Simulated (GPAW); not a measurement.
# MnBr2 (P-3m1) in GPAW: a series of runs

The runs below take MnBr2 through G0W0 quasiparticle levels, dielectric tensor, with LDA.

All numbers are computed with GPAW 26.7.0; they aren't measurements. Logs are shortened: lines on timing, memory, paths and dates and some standing lists are left out, and cuts for length are marked. The log counts tension as positive stress, the text compression.

## (1) The crystal as given

Symmetry: P-3m1, No. 164, trigonal system. The conventional cell has a = 3.820 Å, b = 3.820 Å, c = 6.190 Å, α = 90.00°, β = 90.00°, γ = 120.00°. Br (site symmetry 3m) is surrounded by 3 Mn at 2.69 Å. Mn (site symmetry -3m) has 6 Br at 2.69 Å as nearest neighbours.

## (2) G0W0 quasiparticle levels, LDA, collinear spin, ferromagnetic start

Contents of run.py:

```python
import json
import numpy as np
from ase import Atoms
from ase.dft.bandgap import bandgap
from ase.io import write
from gpaw import GPAW, PW
from gpaw.response.g0w0 import G0W0

atoms = Atoms(['Br', 'Br', 'Mn'],
              cell=[[3.82, 0.0, 0.0],
                    [-1.91, 3.3082170425, 0.0],
                    [0.0, 0.0, 6.19]],
              scaled_positions=[[0.6666666667, 0.3333333333, 0.75],
                                [0.3333333333, 0.6666666667, 0.25],
                                [0.0, 0.0, 0.0]],
              pbc=True)
atoms.set_initial_magnetic_moments([0.0, 0.0, 5.0])

calc = GPAW(mode=PW(450),
            xc='LDA',
            kpts={'size': (4, 4, 2), 'gamma': True},
            occupations={'name': 'fermi-dirac', 'width': 0.001},
            nbands=27,
            convergence={'density': 0.0001},
            maxiter=150,
            txt='gpaw.txt')
atoms.calc = calc
energy = atoms.get_potential_energy()
calc.write('gs.gpw')
write('result.traj', atoms)
print(f'Energy: {energy:.6f} eV')
print('Moments:', calc.get_magnetic_moments().round(3))
print('Fermi level:', round(calc.get_fermi_level(), 4), 'eV')
print(f'Gap: {bandgap(calc)[0]:.4f} eV, direct: {bandgap(calc, direct=True)[0]:.4f} eV')

calc.diagonalize_full_hamiltonian(nbands=181)
calc.write('full.gpw', mode='all')

ibz = calc.get_ibz_k_points()
gap, vbm, cbm = bandgap(calc, output=None)
gap, direct, _ = bandgap(calc, direct=True, output=None)
gamma = int(np.abs(ibz).sum(1).argmin())
kpts = sorted({gamma, vbm[1], cbm[1], direct[1]})
gw = G0W0(calc='full.gpw',
          filename='gw',
          ecut=100,
          ecut_extrapolation=True,
          kpts=kpts,
          integrate_gamma='WS',
          bands=(12, 18),
          ppa=True)
gw.calculate()
results = {mode: {key: np.asarray(r[key]).tolist() for key in ['f', 'eps', 'vxc', 'exx', 'sigma', 'Z', 'qp', 'sigma_eskn']}
           for mode, r in gw.all_results.items()}
json.dump({'kpts': ibz[kpts].tolist(), 'results': results}, open('gw.json', 'w'))
for mode, r in results.items():
    f, qp = np.array(r['f']), np.array(r['qp'])
    print(mode, 'quasiparticle energies (eV):')
    print(qp.round(3))
    print(mode, 'gap:', round(qp[f < 0.5].min() - qp[f > 0.5].max(), 4), 'eV')
```

Potentials or basis: the program's PAW data sets (release 1.2.1) made for this functional, pw.

Run with:

```bash
OMP_NUM_THREADS=1 python run.py
```

gpaw.txt:

```text
__  _  _
 | _ |_)|_||  |
 |__||  | ||/\| - 26.7.0

Input parameters:
  mode=PW(ecut=450.00000000000006),
  convergence={'density': 0.0001},
  kpts=MonkhorstPack(size=(4, 4, 2), gamma=True),
  maxiter=150,
  nbands=27,
  occupations=Occupations(name='fermi-dirac', width=0.001),
  xc=XC(name='LDA')

Diagonalizing LCAO Hamiltonian
Converting LCAO to pw mode

             Br

         Br

       Mn

Atoms  # Å, Bohr magnetons
|   | symbol |         x |        y |        z |    initial magnetic moments |
|---|--------|-----------|----------|----------|-----------------------------|
| 0 |     Br |  1.910000 | 1.102739 | 4.642500 | ( 0.0000,  0.0000,  0.0000) |
| 1 |     Br | -0.000000 | 2.205478 | 1.547500 | ( 0.0000,  0.0000,  0.0000) |
| 2 |     Mn |  0.000000 | 0.000000 | 0.000000 | ( 0.0000,  0.0000,  5.0000) |

Unit cell  # Å
| periodic |         x |        y |        z |  lengths |     angles |
|----------|-----------|----------|----------|----------|------------|
|      yes |  3.820000 | 0.000000 | 0.000000 | 3.820000 |  90.000000 |
|      yes | -1.910000 | 3.308217 | 0.000000 | 3.820000 |  90.000000 |
|      yes |  0.000000 | 0.000000 | 6.190000 | 6.190000 | 120.000000 |

Number of symmetries: 12
Symmetry operations  # r_c * U_cc + t_c -> r_c
|    | kind |            matrix            |
|----|------|------------------------------|
|  0 |  σ   |  1, 1, 0,  0,-1, 0,  0, 0, 1 |
|  1 |  S6  |  1, 1, 0, -1, 0, 0,  0, 0,-1 |
|  2 |  E   |  1, 0, 0,  0, 1, 0,  0, 0, 1 |
|  3 |  C2  |  1, 0, 0, -1,-1, 0,  0, 0,-1 |
|  4 |  C2  |  0, 1, 0,  1, 0, 0,  0, 0,-1 |
|  5 |  C3  |  0, 1, 0, -1,-1, 0,  0, 0, 1 |
|  6 |  S6  |  0,-1, 0,  1, 1, 0,  0, 0,-1 |
|  7 |  σ   |  0,-1, 0, -1, 0, 0,  0, 0, 1 |
|  8 |  σ   | -1, 0, 0,  1, 1, 0,  0, 0, 1 |
|  9 |  i   | -1, 0, 0,  0,-1, 0,  0, 0,-1 |
| 10 |  C3  | -1,-1, 0,  1, 0, 0,  0, 0, 1 |
| 11 |  C2  | -1,-1, 0,  0, 1, 0,  0, 0,-1 |

BZ-sampling:
  Number of BZ points: 32
  Number of IBZ points: 8

  Monkhorst-Pack size: [4, 4, 2]
  Monkhorst-Pack shift: [0.125, 0.125, 0.25]

K-points  # in reciprocal-cell coordinates
|   |                                coordinates |     weight |
|---|--------------------------------------------|------------|
| 0 | (  0.00000000,   0.00000000,   0.00000000) | 0.03125000 |
| 1 | (  0.00000000,   0.00000000,   0.50000000) | 0.03125000 |
| 2 | (  0.25000000,   0.00000000,   0.00000000) | 0.18750000 |
| 3 | (  0.25000000,   0.00000000,   0.50000000) | 0.18750000 |
| 4 | (  0.50000000,   0.25000000,   0.00000000) | 0.18750000 |
| 5 | (  0.50000000,   0.25000000,   0.50000000) | 0.18750000 |
| 6 | (  0.50000000,   0.50000000,   0.00000000) | 0.09375000 |
| 7 | (  0.50000000,   0.50000000,   0.50000000) | 0.09375000 |

Plane wave coefficients: 1737
Cutoff: 450.00000000000006 eV

Spin-components: 2 (collinear spins)
Bands:           27
Projectors:      16
Spin-degeneracy: 1
Datatype:        complex128

Parallelization:
  kpt:    1
  domain: 1
  band:   1

Density:
  Valence electrons: 29.0
  Components: 2
  Grid points: [20 20 32]
  Charge: 0.0  # |e|

Potential:
  Grid points: [20 20 32]

species:
  Br:
    name:    Bromine
    Z:       35.0
    valence: 7
    core:    28
    charge:  0.0  # [|e|]
    compensation charges:
      type: gauss
      rc: 0.35  # [Å]
      lmax: 2
    cutoffs:
      filter: 1.98  # [Å]
      core: 2.38  # [Å]
    projectors
    | kind |    occ | energy [eV] | rcut [Å] |
    |------|--------|-------------|----------|
    |   4s |  2.000 |     -20.306 |    1.111 |
    |   4p |  5.000 |      -8.003 |    1.111 |
    |    s |        |       6.906 |    1.111 |
    |    p |        |      19.208 |    1.111 |
    |    d |        |       0.000 |    1.111 |

    Using partial waves for Br as LCAO basis

  Mn:
    name:    Manganese
    Z:       25.0
    valence: 15
    core:    10
    charge:  0.0  # [|e|]
    compensation charges:
      type: gauss
      rc: 0.38  # [Å]
      lmax: 2
    cutoffs:
      filter: 2.14  # [Å]
      core: 0.86  # [Å]
    projectors
    | kind |    occ | energy [eV] | rcut [Å] |
    |------|--------|-------------|----------|
    |   3s |  2.000 |     -85.387 |    1.275 |
    |   4s |  2.000 |      -5.282 |    1.275 |
    |   3p |  6.000 |     -54.493 |    1.281 |
    |   4p |  0.000 |      -1.471 |    1.281 |
    |   3d |  5.000 |      -7.009 |    1.138 |
    |    d |        |      20.203 |    1.138 |

    Using partial waves for Mn as LCAO basis

Reference energy: -173080.560751  # eV

eigensolver:
  PPCG
  Converge bands: occupied
  niter=2

density mixing:
  MSR1-Mixer
  Pratt-step length: 0.05
  Maximum mixing coefficient: 0.75
  Old densities: 10
  SVD Regularization: 0.005
  Good broyden scale: 1.0
  Trust region scale: 1.0
  Backstep threshold: 4.0
  History deletion threshold: 6.0
  Fourier metric: weight=20.0, sigma=0.015

occupation numbers:
  Fermi-Dirac:
    width: 0.0010  # eV

poisson solver:
  ecut: 3600.0000000000005  # eV

xc functional:
  name: None

convergence criteria:
- Maximum integral of absolute [dens]ity change: 0.0001 electrons / valence electron
- Maximum [total energy] change in last 3 cyles: 0.0005 eV / valence electron
- Maximum integral of absolute [eigenst]ate change: 4e-08 eV^2 / valence electron
maximum number of iterations: 150

SCF iterations
|iter     | |      energy | eigst |  dens |  magmom |
|---------|-|-------------|-------|-------|---------|
|iter:   1| |  -16.632404 | -0.22 |       |  +5.0023|
|iter:   2| |  -16.602140 | -2.27 | -1.22 |  +5.0022|
|iter:   3| |  -16.522767 | -2.58 | -1.26 |  +5.0009|
|iter:   4| |  -16.522294 | -3.14 | -1.64 |  +5.0003|
|iter:   5| |  -16.521330c| -4.00 | -2.17 |  +5.0001|
|iter:   6| |  -16.521257c| -4.61 | -2.32 |  +5.0000|
|iter:   7| |  -16.521258c| -6.54 | -3.19 |  +5.0000|
|iter:   8| |  -16.521260c| -6.93 | -3.51 |  +5.0000|
|iter:   9| |  -16.521260c| -8.70c| -4.20c|  +5.0000|

Converged in 9 steps
Energy contributions relative to reference atoms: (reference = -173080.560751)

Energy contributions:
  Kinetic:          18.204616
  Coulomb:         -15.800480
  Zero:              0.049417
  External:          0.000000
  Xc:              -18.974813
  Entropy:          -0.000000
  Spinorbit:         0.000000
  ----------------------------
  Free energy:     -16.521260
  Extrapolated:    -16.521260

dipole moment: (-4.217218, -7.304436, -13.667320)  # |e|*Ang

Total magnetic moment: (0.000000, 0.000000, 5.000000)

Local magnetic moments
|        x |        y |        z |
|----------|----------|----------|
| 0.000000 | 0.000000 | 0.105890 |  # Br   0
| 0.000000 | 0.000000 | 0.105890 |  # Br   1
| 0.000000 | 0.000000 | 4.279619 |  # Mn   2

Fermi level: 3.044
Eigenvalues  # (at kpt = [0.000, 0.000, 0.000])
| band index |      eig [eV] | occ [0-1] |      eig [eV] | occ [0-1] |
|------------|---------------|-----------|---------------|-----------|
|          0 |       -77.504 |     1.000 |       -72.886 |     1.000 |
|        ... |               |           |               |           |
|          7 |        -0.833 |     1.000 |         0.417 |     1.000 |
|          8 |        -0.833 |     1.000 |         0.417 |     1.000 |
|          9 |         0.561 |     1.000 |         1.453 |     1.000 |
|         10 |         0.561 |     1.000 |         1.453 |     1.000 |
|         11 |         0.817 |     1.000 |         1.575 |     1.000 |
|         12 |         1.271 |     1.000 |         4.274 |     0.000 |
|         13 |         1.271 |     1.000 |         4.274 |     0.000 |
|         14 |         1.407 |     1.000 |         4.380 |     0.000 |
|         15 |         2.705 |     1.000 |         5.350 |     0.000 |
|         16 |         2.705 |     1.000 |         5.350 |     0.000 |
|         17 |         5.292 |     0.000 |         5.902 |     0.000 |
|         18 |         7.183 |     0.000 |         7.630 |     0.000 |
|         19 |        10.464 |     0.000 |        11.181 |     0.000 |
|         20 |        10.464 |     0.000 |        11.181 |     0.000 |
|         21 |        12.620 |     0.000 |        13.192 |     0.000 |
|        ... |               |           |               |           |
|         26 |        14.564 |     0.000 |        15.189 |     0.000 |

Gap: 1.049 eV
Transition (v -> c):
  (s=0, k=1, n=16, [0.00, 0.00, 0.50]) -> (s=1, k=6, n=12, [0.50, 0.50, 0.00])
Direct/indirect transitions are different
Direct gap: 1.127 eV
Transition at: (s=0->1, k=6, n=16, [0.50, 0.50, 0.00])
# Writing to gs.gpw (mode='')

Matrix size: 1737x1737
# Writing to full.gpw (mode='all')
```

Wall time 9.8 min (1 thread of Arm Neoverse V2, shared host); peak memory 0.62 GiB.

Results:

```yaml
Free_energy: -16.5213 eV
Band_gap_on_the_k_mesh_mean-field_level: 1.05 eV, indirect (least direct gap 1.13 eV)
Net_moment: 5.00 μB per cell
Site_moments: Br +0.11; Mn +4.28 μB
Quasiparticle_gap: 3.90 eV
Least_direct_quasiparticle_gap: 3.99 eV
```

Caveat: the k mesh is coarse (spacing up to 0.51 Å⁻¹), so the values aren't converged; the extrapolation in the response cutoff is poor; the quasiparticle gap is taken among the few k points that were corrected; the long-wavelength limit can be off by several per cent where d states take part. A k mesh can miss the band edges.

## (3) Dielectric tensor, LDA, collinear spin, ferromagnetic start

Contents of run.py:

```python
import numpy as np
from ase import Atoms
from ase.dft.bandgap import bandgap
from ase.io import write
from gpaw import GPAW, PW
from gpaw.response.df import DielectricFunction

atoms = Atoms(['Br', 'Br', 'Mn'],
              cell=[[3.82, 0.0, 0.0],
                    [-1.91, 3.3082170425, 0.0],
                    [0.0, 0.0, 6.19]],
              scaled_positions=[[0.6666666667, 0.3333333333, 0.75],
                                [0.3333333333, 0.6666666667, 0.25],
                                [0.0, 0.0, 0.0]],
              pbc=True)
atoms.set_initial_magnetic_moments([0.0, 0.0, 5.0])

calc = GPAW(mode=PW(450),
            xc='LDA',
            kpts={'size': (7, 7, 4), 'gamma': True},
            occupations={'name': 'fermi-dirac', 'width': 0.001},
            nbands=27,
            convergence={'density': 0.0001},
            maxiter=150,
            txt='gpaw.txt')
atoms.calc = calc
energy = atoms.get_potential_energy()
calc.write('gs.gpw')
write('result.traj', atoms)
print(f'Energy: {energy:.6f} eV')
print('Moments:', calc.get_magnetic_moments().round(3))
print('Fermi level:', round(calc.get_fermi_level(), 4), 'eV')
print(f'Gap: {bandgap(calc)[0]:.4f} eV, direct: {bandgap(calc, direct=True)[0]:.4f} eV')

for size in [(10, 10, 6), (14, 14, 8)]:
    name = 'x'.join(str(n) for n in size)
    dense = calc.fixed_density(kpts={'size': size, 'gamma': True},
                               nbands=51, convergence={'bands': 45, 'eigenstates': 1e-7},
                               update_fermi_level=True, txt=f'dense-{name}.txt')
    dense.write(f'{name}.gpw', mode='all')
    df = DielectricFunction(f'{name}.gpw', frequencies=np.array([0.0]), hilbert=False, eta=0.001,
                            ecut=80, nbands=45, intraband=False, txt=f'df-{name}.txt')
    for xc in ['RPA']:
        for direction in ['x', 'y', 'z', [0, 1, 1], [1, 0, 1], [1, 1, 0]]:
            e0, e = df.get_macroscopic_dielectric_constant(xc=xc, direction=direction)
            print(f'{name} {xc} {direction}: {e0:.4f} without, {e:.4f} with local fields')
```

Potentials or basis: the program's PAW data sets (release 1.2.1) made for this functional, pw.

Run with:

```bash
OMP_NUM_THREADS=1 python run.py
```

gpaw.txt:

```text
__  _  _
 | _ |_)|_||  |
 |__||  | ||/\| - 26.7.0

Input parameters:
  mode=PW(ecut=450.00000000000006),
  convergence={'density': 0.0001},
  kpts=MonkhorstPack(size=(7, 7, 4), gamma=True),
  maxiter=150,
  nbands=27,
  occupations=Occupations(name='fermi-dirac', width=0.001),
  xc=XC(name='LDA')

Diagonalizing LCAO Hamiltonian
Converting LCAO to pw mode

             Br

         Br

       Mn

Atoms  # Å, Bohr magnetons
|   | symbol |         x |        y |        z |    initial magnetic moments |
|---|--------|-----------|----------|----------|-----------------------------|
| 0 |     Br |  1.910000 | 1.102739 | 4.642500 | ( 0.0000,  0.0000,  0.0000) |
[... 192 lines left out ...]
|----------|----------|----------|
| 0.000000 | 0.000000 | 0.105820 |  # Br   0
| 0.000000 | 0.000000 | 0.105820 |  # Br   1
| 0.000000 | 0.000000 | 4.278932 |  # Mn   2

Fermi level: 3.049
Eigenvalues  # (at kpt = [0.000, 0.000, 0.000])
| band index |      eig [eV] | occ [0-1] |      eig [eV] | occ [0-1] |
|------------|---------------|-----------|---------------|-----------|
|          0 |       -77.500 |     1.000 |       -72.883 |     1.000 |
|        ... |               |           |               |           |
|          7 |        -0.834 |     1.000 |         0.412 |     1.000 |
|          8 |        -0.834 |     1.000 |         0.412 |     1.000 |
|          9 |         0.565 |     1.000 |         1.446 |     1.000 |
|         10 |         0.565 |     1.000 |         1.446 |     1.000 |
|         11 |         0.822 |     1.000 |         1.569 |     1.000 |
|         12 |         1.265 |     1.000 |         4.276 |     0.000 |
|         13 |         1.265 |     1.000 |         4.276 |     0.000 |
|         14 |         1.401 |     1.000 |         4.383 |     0.000 |
|         15 |         2.702 |     1.000 |         5.350 |     0.000 |
|         16 |         2.702 |     1.000 |         5.350 |     0.000 |
|         17 |         5.289 |     0.000 |         5.900 |     0.000 |
|         18 |         7.182 |     0.000 |         7.628 |     0.000 |
|         19 |        10.463 |     0.000 |        11.180 |     0.000 |
|         20 |        10.463 |     0.000 |        11.180 |     0.000 |
|         21 |        12.619 |     0.000 |        13.190 |     0.000 |
|        ... |               |           |               |           |
|         26 |        14.562 |     0.000 |        15.187 |     0.000 |

Gap: 1.074 eV
Transition (v -> c):
  (s=0, k=2, n=16, [0.00, 0.00, 0.50]) -> (s=1, k=19, n=12, [0.43, 0.00, 0.00])
Direct/indirect transitions are different
Direct gap: 1.161 eV
Transition at: (s=0->1, k=19, n=16, [0.43, 0.00, 0.00])
# Writing to gs.gpw (mode='')
```

stdout:

```text
Energy: -16.538701 eV
Moments: [0.106 0.106 4.279]
Fermi level: 3.0492 eV
Gap: 1.0742 eV, direct: 1.1605 eV
10x10x6 RPA x: 5.2045 without, 4.5911 with local fields
10x10x6 RPA y: 5.2045 without, 4.5911 with local fields
10x10x6 RPA z: 4.8909 without, 3.7399 with local fields
10x10x6 RPA [0, 1, 1]: 5.0477 without, 4.1655 with local fields
10x10x6 RPA [1, 0, 1]: 5.0477 without, 4.1655 with local fields
10x10x6 RPA [1, 1, 0]: 5.2045 without, 4.5911 with local fields
14x14x8 RPA x: 5.2027 without, 4.5894 with local fields
14x14x8 RPA y: 5.2027 without, 4.5894 with local fields
14x14x8 RPA z: 4.8908 without, 3.7398 with local fields
14x14x8 RPA [0, 1, 1]: 5.0468 without, 4.1646 with local fields
14x14x8 RPA [1, 0, 1]: 5.0468 without, 4.1646 with local fields
14x14x8 RPA [1, 1, 0]: 5.2027 without, 4.5894 with local fields
```

df-10x10x6.txt:

```text
FrequencyGridDescriptor(from 0.000 to 0.000 eV, 1 points)
FrequencyGridDescriptor(from 0.000 to 0.000 eV, 1 points)

Calculating chi0 body with:
    Ground state adapter containing:
    Number of spins: 2
    Number of kpoints: 600
    Number of irreducible kpoints: 72
    Number of completely occupied states: 12
    Number of partially occupied states: 17

    Linear response parametrization:
    q_c: [0.0, 0.0, 0.0]
    Number of frequency points: 1
    Planewave cutoff: 80.0
    Number of bands: 45
    Number of planewaves: 135
    Broadening (eta): 0.001

Integrating chi0 body.

Symmetries of q_c:
    Direct symmetries (Uq -> q): 12
    Indirect symmetries (TUq -> q): 0
In total 12 allowed symmetries.

Integral kind: response function

Calculating chi0 optical extensions with:
    Ground state adapter containing:
    Number of spins: 2
    Number of kpoints: 600
    Number of irreducible kpoints: 72
    Number of completely occupied states: 12
    Number of partially occupied states: 17

    Linear response parametrization:
    Number of frequency points: 1
    Planewave cutoff: 80.0
    Number of bands: 45
    Number of planewaves: 135
    Broadening (eta): 0.001
Integrating chi0 head and wings.

Symmetries of q_c:
    Direct symmetries (Uq -> q): 12
    Indirect symmetries (TUq -> q): 0
In total 12 allowed symmetries.

Integral kind: response function wings

Finished calculating chi0
```

Wall time 12 min (1 thread of Arm Neoverse V2, shared host); peak memory 1.2 GiB.

Results:

| Property | Result |
| --- | --- |
| Free energy | -16.5387 eV |
| Band gap on the k mesh | 1.07 eV, indirect (least direct gap 1.16 eV) |
| Net moment | 5.00 μB per cell |
| Site moments | Br +0.11; Mn +4.28 μB |
| Electronic dielectric tensor (diagonal) | 4.59, 4.59, 3.74 |

Electronic dielectric tensor:
```
4.59 0.00 0.00
0.00 4.59 0.00
0.00 0.00 3.74
```

Caveat: the long-wavelength limit can be off by several per cent where d states take part. LDA gaps usually lie below the measured ones, often by a third to a half.
